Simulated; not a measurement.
# LaSe (Fm-3m): a series of runs, part 2 of 2

Earlier steps stand in the parts before.

## 4. Band structure, HSEsol

input reads:

```
crystal:
  lattice:
    - [0.0, 3.03, 3.03]
    - [3.03, 0.0, 3.03]
    - [3.03, 3.03, 0.0]
  atoms:
    - { symbol: La, position: [0.0, 0.0, 0.0] }
    - { symbol: Se, position: [0.5, 0.5, 0.5] }
hamiltonian:
  xc:
    exchange: hjs_pbesol
    correlation: pbesol
    exx: { coeff: 0.25, omega: 0.207 }
  pseudopotentials: { kind: paw }
kpoints:
  mp_grid: { grid: [4, 4, 4] }
  band_path:
    path:
      - [[0.0, 0.0, 0.0], [0.5, 0.0, 0.5], [0.5, 0.25, 0.75], [0.375, 0.375, 0.75], [0.0, 0.0, 0.0], [0.5, 0.5, 0.5], [0.625, 0.25, 0.625], [0.5, 0.25, 0.75], [0.5, 0.5, 0.5], [0.375, 0.375, 0.75]]
      - [[0.625, 0.25, 0.625], [0.5, 0.0, 0.5]]
    npoints: 4
scf:
  occupations: { method: fermi_dirac, width: 0.05 }
  n_extra_bands: 6
output:
  forces: true
  stress: true
  eigenvalues: true
  fatbands: false
```

Potentials or basis: built-in PAW.

The log of the run:

```text
Warning: output.stress: scf.convergence.dr2_threshold = 1e-7 eV (the SCF's general default) is looser than the 2e-10 eV advised for a printed stress (1e-10 eV for each atom of the cell: 2). What an SCF threshold leaves in a stress goes as its square root, and in the free energy as the threshold itself, and one threshold admits the most on a small cell: of the crystals measured, under no hybrid functional and no lock of the moments, on runs that ended without the residual-converged pass, on stresses that held no estimate of that error, the worst erred by over 100 MPa in a component at 1e-7 eV an atom and by under 5 at 1e-10. Set scf.convergence.dr2_threshold to 2e-10 eV or tighter. The threshold is an SCF's pass mark: one that does not reach it within its budget of iterations ends unconverged, or closes short of it on a stop that the run arms, and scf.convergence.dr2_threshold's page says what that costs each kind of run
Warning: output.stress: scf.exx.energy_threshold = 1e-6 eV is looser than the 2e-8 eV advised for a stress under a hybrid functional (1e-8 eV for each atom of the cell: 2). Every SCF of the exchange loop can meet its threshold on dr2 while the loop round them stops early: no threshold on dr2 bounds what that leaves in the stress. Set scf.exx.energy_threshold to 2e-8 eV or tighter. The threshold is the loop's pass mark: a loop that does not reach it within its budget of cycles ends unconverged, and scf.exx.energy_threshold's page has the law
scf.n_extra_bands = 6 over 14 filled bands (N_el = 27.0): the run solves 20 bands
GPUs: using 1 of 1 available (devices: 1).
Engine: dft, x86_64-unknown-linux-gnu
Pseudopotentials: kind: paw
Pseudopotential: La, paw, valence charge 11, recommended cutoff 420 eV (normal), La.paw
Pseudopotential: Se, paw, valence charge 16, recommended cutoff 420 eV (normal), Se.paw
Functional definition: unnamed
  parameter a_1 = 0.25
  parameter omega_1 = 0.207/angstrom
  exchange = pbe_x(mu = 0.12345679012345678) + (-a_1)*hjs_pbesol_x_sr(omega_1) + a_1*exact_x_sr(omega_1)
  correlation = pbe_c(beta = 0.046)
device memory: the entry about to start is reckoned to put 0.7 GiB on a device that reports 63.1 GiB free (of which the cap on the GPU budget leaves the run 18.0 GiB)
GPU FFT provider: cuFFT
GPU libraries: cuBLAS 13.8.2, cuFFT 12.4.0, cuSOLVER 12.3.4
Crystal: 2 atoms, lattice volume = 55.636 Å³
Basis set: ecut = 420 eV, 1067 PW (Γ), exchange–correlation on 60×60×60 points (8 copies of the dense FFT grid, shifted against one another)
Bands: 20, of which v1, the nominal top of the filled ones, is band 14 counted from 1 (13 counted from 0)
Symmetry: 48 space group operations
Space group: Fm-3m (ITA 225), of the structure as read, at distance tolerance 3.8e-5 Å
k-points: 8 of 64
Non-local potential: La, projectors of the file, l = 0: 3, l = 1: 2, l = 2: 2, l = 3: 3
Non-local potential: Se, projectors of the file, l = 0: 2, l = 1: 2, l = 2: 3, l = 3: 1
PAW form: soft (Blöchl's): semilocal exchange-correlation on the pseudo side does not see the compensation charge
PAW frozen core: La, regenerated for the run's functional, and the local potential with it (the file was generated under x = pbe(κ = 0.804, μ = 0.2195149727645171), c = pbe(β = 0.06672455060314922))
PAW frozen core: Se, regenerated for the run's functional, and the local potential with it (the file was generated under x = pbe(κ = 0.804, μ = 0.2195149727645171), c = pbe(β = 0.06672455060314922))
PAW one-centre angular grid: La, 590 points (default); XC on 64 Gauss nodes
PAW one-centre angular grid: Se, 590 points (default); XC on 64 Gauss nodes
Initial density: superposition of atomic densities (neutral atoms: chi_scale 0, normalization atom), corrected by the library's trained network
Initial wavefunctions: pseudopotential atomic-orbital guess
GPU buffer pool allocated for 27000 grid points (all kernels)
GPU transforms: local potential and band sums: pruned to the plane-wave sphere, on 30×30×30
Functional: x = pbesol(κ = 0.804, μ = 0.12345679012345678), c = pbesol(β = 0.046), warm-up for x = hjs_pbesol + 0.25 (exact − hjs_pbesol) at short range (ω = 0.207 Å⁻¹), c = pbesol(β = 0.046)
SCF iter   1: F=—  HF=-11589.544760 eV  |F-HF|=—  |Δ(HF+E_count)|=         —  Δρ=2.86e-3  dr2=7.11e-3  ethr=1.77e-3  ⟨swp⟩=5.0  Hψ=663  notcnv=0
preconditioner: auto → none  [insulator: Δε(μ)=0.450 eV  Ē_g=11.737 eV  σ=0.050 eV  W_gap=0.96  n_scr=14 (ndim 8)  ℏωp=19.3 eV  f_vac=0.000  D(μ)=0.61/eV (n_scr^D=0)]
iter 2 solved again at ethr=1.10e-6 eV; its pass at ethr=2.63e-5 eV (dr2=2.97e-4 eV) is discarded
[... 27 lines left out ...]
SCF iter   7: F=-11632.144903 eV  HF=-11632.144903 eV  |F-HF|=1.22e-7  |Δ(HF+E_count)|=   2.91e-5  Δρ=1.33e-5  dr2=8.02e-7  ethr=1.88e-9  ⟨swp⟩=5.6  Hψ=685  notcnv=0
SCF 2 stopped early in 7 iterations: F = -11632.144903 eV  dr2 = 8.02e-7
hybrid outer 1: dexx = +1.726e-2 eV, tail = 7.49e-5 eV
GPU FFT provider: cuFFT
GPU libraries: cuBLAS 13.8.2, cuFFT 12.4.0, cuSOLVER 12.3.4
GPU buffer pool allocated for 27000 grid points (all kernels)
GPU transforms: local potential and band sums: pruned to the plane-wave sphere, on 30×30×30
Exchange kernel: α = 0.2500, screened, ω = 0.2070 Å⁻¹, Wigner–Seitz truncation, v(0) = 1043.2885 eV·Å³, q-mesh 4×4×4, nearest image of the exchange supercell L = 17.14 Å, pair-density grid 15×15×15, without the augmentation charges, whose exchange is taken in its separable form by FFT convolution over the k-point mesh (sized by the pseudopotential files, 24×24×24 at the most), smooth part of the exact exchange by density-matrix convolution in up to 1.46 GiB of GPU memory as planned if the GPU has room (build and FFT work areas not counted)
Frozen-core exchange: fock
SCF iter   1: F=—  HF=-11632.144398 eV  |F-HF|=—  |Δ(HF+E_count)|=         —  Δρ=3.06e-5  dr2=3.07e-7  ethr=1.39e-6  ⟨swp⟩=6.6  Hψ=469  notcnv=0
preconditioner: auto → none  [insulator: Δε(μ)=0.539 eV  Ē_g=14.290 eV  σ=0.050 eV  W_gap=0.96  n_scr=14 (ndim 8)  ℏωp=19.2 eV  f_vac=0.000  D(μ)=0.60/eV (n_scr^D=0)]
SCF iter   2: F=—  HF=-11632.144399 eV  |F-HF|=—  |Δ(HF+E_count)|=   8.60e-7  Δρ=1.50e-5  dr2=7.83e-8  ethr=8.40e-10  ⟨swp⟩=7.9  Hψ=674  notcnv=0  defer=4
SCF iter   3: F=—  HF=-11632.144399 eV  |F-HF|=—  |Δ(HF+E_count)|=   6.78e-9  Δρ=7.32e-6  dr2=1.18e-8  ethr=2.12e-10  ⟨swp⟩=4.1  Hψ=338  notcnv=0
SCF iter   4: F=-11632.144399 eV  HF=-11632.144399 eV  |F-HF|=3.82e-11  |Δ(HF+E_count)|=   1.78e-9  Δρ=2.23e-7  dr2=3.34e-9  ethr=3.15e-11  ⟨swp⟩=3.9  Hψ=305  notcnv=0  defer=1
SCF 3 converged in 4 iterations: F = -11632.144399 eV  dr2 = 3.34e-9
  Residual-converged pass: ⟨swp⟩=3.1  Hψ=358  notcnv=0  max |occ|·‖R‖ = 2.4e-6 eV (tolerance 2.4e-6 eV)  dr2=3.45e-9  dr2_onsite=1.76e-11  max |Δocc| = 2.1e-13
hybrid outer 2: dexx = +6.345e-7 eV, tail = 1.86e-8 eV, Δε = 3.61e-3 eV (about 9.96e-5 eV left of the loop's levels)
device memory: the entry about to start is reckoned to put 0.4 GiB on a device that reports 73.8 GiB free (of which the cap on the GPU budget leaves the run 18.0 GiB)
NSCF: frozen V_eff on 42 k-points, pencils in batches of 32, up to order 88
hybrid SCF converged: 2 outer / 11 inner (+7 warm-up), last move |dexx| = 6.35e-7 eV, tail = 1.86e-8 eV
Stability not checked: this state was not tested for a lower state beside it, because the functional holds exact exchange (a hybrid, or Hartree-Fock), whose exchange loop this test does not read (fock_operator; see scf.lower_state_search)
Free energy (F): -11632.144399 eV
Frozen-core exchange: fock
Harris-Foulkes:  -11632.144399 eV  (|F-HF|=3.82e-11)
Internal energy: -11632.137877 eV  (E = F + TS)
E sigma→0 (E₀):  -11632.141138 eV
Entropy (-TS):   -0.006523 eV (-3.261 meV/atom)
Fermi energy:    12.017735 eV
--- Per-component energies (eV) ---
  E_band       = -444.373951
  E_kinetic    = 311.761200
  E_local      = -2811.428611  (includes V_loc(G=0)·N_el)
  E_nonlocal   = -497.849774
  E_hartree    = 1354.702921
  E_xc         = -196.727412
  E_vxc        = -198.724964  (∫ρ·V_xc dr)
  E_exx        = -90.282473  (= α·E_x^exact, valence–valence)
  E_paw        = -7192.610222  (= ΣΔE_a)
  E_vpaw       = 223.028535  (= ΣTr[D̂ρ^β])
  E_aug_tail   = -0.000628  (compensation charges beyond the density's cutoff)
  E_ewald      = -2509.338985
  E_core_change = -0.363896  (= ΣΔE_core)
  E_smearing   = -0.006523  (= −TS)
  E_closure    = 0.000004  (closes the sum)
  Σ components = -11632.144399   (vs F -11632.144399, Δ=0.00e0)
--- Forces (eV/Å), atoms counted from 1 ---
  atom   1  La     0.00000000    -0.00000000    -0.00000000
  atom   2  Se    -0.00000000     0.00000000    -0.00000000
  max |Σ_I F_I| component: 1.87e-29 eV/Å
--- Stress (GPa, compression-positive) ---
       -1.392174       0.000000       0.000000
       -0.000000      -1.392174       0.000000
        0.000000      -0.000000      -1.392174
  P = ⅓ Tr σ = -1.3922 GPa (-13.922 kbar)
--- Band table (eV; the first three rows and the last of 8) ---
  k-point 0: bands = ["-40.5314", "-40.5314", "-40.5246", "-40.5246", "-40.5246", "-24.0436", "-6.4524", "-6.4524", "-6.4524", "-3.6684", "8.6624", "8.6624", "8.6624", "12.3997", "12.3997", "12.3997", "13.3946", "13.3946", "13.5413", "14.8216"]
  k-point 1: bands = ["-40.5314", "-40.5314", "-40.5245", "-40.5245", "-40.5245", "-24.0144", "-7.0971", "-6.4694", "-6.4694", "-2.8315", "6.8505", "7.6251", "7.6251", "12.6365", "13.3454", "13.3454", "15.0297", "15.0297", "15.5275", "15.7988"]
  k-point 2: bands = ["-40.5313", "-40.5313", "-40.5245", "-40.5245", "-40.5245", "-23.9848", "-7.5653", "-6.4858", "-6.4858", "-2.1372", "5.6019", "6.9261", "6.9261", "14.0111", "15.1138", "15.1138", "15.1856", "15.3090", "15.3090", "15.6284"]
  k-point 7: bands = ["-40.5314", "-40.5313", "-40.5245", "-40.5245", "-40.5244", "-23.9655", "-6.8882", "-6.8652", "-6.8652", "-2.9374", "6.8826", "7.6932", "7.6932", "12.9541", "12.9541", "15.3191", "15.4815", "15.4956", "15.4956", "15.7887"]
```

It took 33 s on 1 × NVIDIA H100 80GB HBM3 with 2 threads of AMD EPYC 7R13 (Zen 3), shared host; peak memory 1.8 GiB.

What came out:

- Free energy: -11632.1444 eV
- Pressure: -1.4 GPa
- Band gap on the k mesh: none (metal or under the smearing width)

Levels at the corners of the path, in eV from the Fermi level:
| point | band 11 | band 12 | band 13 | band 14 | band 15 | band 16 |
| --- | --- | --- | --- | --- | --- | --- |
| Γ | -3.36 | -3.36 | -3.36 | 0.38 | 0.38 | 0.38 |
| X | -4.37 | -3.62 | -3.62 | -1.92 | 2.69 | 3.34 |
| W | -5.14 | -4.32 | -4.32 | 0.94 | 0.94 | 3.30 |
| K | -4.95 | -4.40 | -4.37 | -0.31 | 2.69 | 2.98 |
| Γ | -3.36 | -3.36 | -3.36 | 0.38 | 0.38 | 0.38 |
| L | -6.42 | -5.09 | -5.09 | 1.99 | 3.10 | 3.10 |
| U | -4.95 | -4.40 | -4.37 | -0.31 | 2.69 | 2.98 |
| W | -5.14 | -4.32 | -4.32 | 0.94 | 0.94 | 3.30 |
| L | -6.42 | -5.09 | -5.09 | 1.99 | 3.10 | 3.10 |
| K | -4.95 | -4.40 | -4.37 | -0.31 | 2.69 | 2.98 |
| U | -4.95 | -4.40 | -4.37 | -0.31 | 2.69 | 2.98 |
| X | -4.37 | -3.62 | -3.62 | -1.92 | 2.69 | 3.34 |

Caveat: the k mesh is coarse (spacing up to 0.45 Å⁻¹), so the values aren't converged, least of all with exact exchange; the magnetic or orbital state may not be the lowest; spin-orbit coupling is left out, which moves the levels of the heavy elements; the PAW data sets come from PBE, with cores solved anew for the run's functional, which leaves a small shift of forces and pressure; the thresholds are loose for stress.

## 5. The runs side by side

| level | gap on the mesh (eV) | pressure (GPa) |
| --- | --- | --- |
| HSE06 | none | 0.6 |
| HSE03 | none | 0.8 |
| HSEsol | none | -1.4 |

Alike in all rows: task band structure; potentials or basis built-in PAW; no spin polarisation; cell as given; k mesh 4 × 4 × 4; cutoff (eV) 420; smearing fermi-dirac 0.05 eV; the mesh is coarse, so values aren't converged.

Caveats: all runs use coarse meshes; the magnetic or orbital state may not be the lowest; spin-orbit coupling is left out, which moves the levels of the heavy elements; the PAW data sets come from PBE, with cores solved anew for the run's functional, which leaves a small shift of forces and pressure; the thresholds are loose for stress.

Total energies depend on the potentials used, so only differences within one code and one set of settings carry meaning.
